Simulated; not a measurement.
**Property card for RhPb2**

All numbers below come from DFT PBE, scalar-relativistic, plane waves, PAW.

Settings: cutoff 420 eV, Γ-centred mesh 8×8×8 on the computed 6-atom cell, Gaussian smearing of 0.10 eV; no spin polarisation.

The structure is relaxed at this level of theory with its symmetry kept. Whether it is the stable form of this composition wasn't checked.

```
Rh Pb
1.0
    -3.40365    3.40365    2.95922
     3.40365   -3.40365    2.95922
     3.40365    3.40365   -2.95922
Rh Pb
2 4
Direct
  0.25000 0.25000 0.00000
  0.75000 0.75000 0.00000
  0.66570 0.16570 0.83140
  0.16570 0.33430 0.50000
  0.33430 0.83430 0.16860
  0.83430 0.66570 0.50000
```

- Space group: I4/mcm (No. 140)
- Volume per atom: 154.2 bohr³
- Formation energy from the elements' standard states (uncorrected): -0.057 eV/atom
- Kohn–Sham band gap: none (metal)
- Density of states at the Fermi level: 3.21 states/eV per cell
- Löwdin character within 0.5 eV of the Fermi level: Rh 4d 44 %, Pb 6p 41 %, Pb 6s 10 %
- Bulk modulus: 80 GPa
- Its pressure derivative: 5.4
- Bader charges (e): Rh (2 in the cell) -0.52, Pb (4 in the cell) 0.26

Spin-orbit coupling is left out, which matters for the bands of heavy elements.

Cost: 9 runs of about 19 core-minutes in all, on Arm Neoverse V1 (shared hosts).